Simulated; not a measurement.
How the gradients follow the element M in Cs3ZnH5 and its analogues

The numbers come from a DFT calculation (PBE, plane waves and PAW, scalar-relativistic, 420 eV cutoff). The cells come from the Materials Project (computed, not necessarily observed phases), with the atoms as given. Spin–orbit coupling is left out, which moves gradients at and beside heavy atoms (Cs) by some per cent and at some sites by far more. All compounds take space group I4/mcm with the same Wyckoff sites and nearly the same cell shape, and differ in the element M (H, Cl, Br). Sites are named by their Wyckoff letter. V_zz in 10²¹ V/m².

```tsv
M	compound	source	cell edges (Å)	first shell of Zn on b	Zn on b: V_zz (η)	Cs on a: V_zz (η)	M on l: V_zz (η)
H	Cs3ZnH5	MP	8.248, 12.213	4 H at 1.66 Å	?	?	?
Cl	Cs3ZnCl5	MP	9.263, 14.504	4 Cl at 2.26 Å	-0.46 (0.00)	-3.45 (0.00)	10.78 (0.04)
Br	Cs3ZnBr5	MP	9.699, 15.202	4 Br at 2.41 Å	-0.52 (0.00)	-3.22 (0.00)	23.0 (0.03)
```

Task: Estimate the values withheld for Cs3ZnH5.

Result: Zn on b: -0.77 (0.00); Cs on a: -4.48 (0.00); H on l: 0.70 (0.01).

Run times: 3 timed runs behind this (inputs of 18 atoms) took 59 to 99 s of wall time each, on one thread of AMD EPYC 7R43 (Zen 3) or Arm Neoverse V1 (where recorded). Some hosts were shared, and the program was a development build.
